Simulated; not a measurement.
A run of the program is set up as follows.

Contents of input.yaml:

```yaml
crystal:
  lattice:
    - [4.5120982198, 0.0, 0.0]
    - [-2.2560491099, 3.9075916827, 0.0]
    - [0.0, 0.0, 5.283001]
  atoms:
    - { symbol: Pd, position: [0.0, 0.0, 0.0] }
    - { symbol: Na, position: [0.6666666667, 0.3333333333, 0.279899] }
    - { symbol: Na, position: [0.3333333333, 0.6666666667, 0.720101] }
    - { symbol: C, position: [0.0, 0.0, 0.37992] }
    - { symbol: C, position: [0.0, 0.0, 0.62008] }
hamiltonian:
  xc: pbe
  pseudopotentials: { kind: paw }
kpoints:
  mp_grid: { grid: [7, 7, 5] }
scf:
  occupations: { method: fermi_dirac, width: 0.05 }
output:
  forces: true
  stress: true
  eigenvalues: true
```

Potentials or basis: built-in PAW.

The run is started by

```bash
$ dft run input.yaml --threads 2 --pin off --max-ram 5120MiB --backend cpu --events-out ev --progress --plain --runs-dir out
```

Problem. Predict the largest force.

Solution. 0.061 eV/Å.

Problem. Predict the pressure.

Solution. -0.4 GPa.

Problem. Predict the band gap on the k mesh.

Solution. 1.48 eV, indirect (least direct gap 1.56 eV).

Stress tensor (GPa, compression positive):
```
-0.02  0.00  0.00
 0.00 -0.02  0.00
 0.00  0.00 -1.24
```

Caveat: odd divisions of the mesh miss points on the zone boundary, where band edges often lie, so the gap on the mesh can be too wide. A k mesh can miss the band edges.

The PBE single point behind this (5 atoms in its input) took 3.5 s on 2 threads of Arm Neoverse N1, with a peak memory of 0.37 GiB. The host was shared, so the time is rough. The program was a development build.
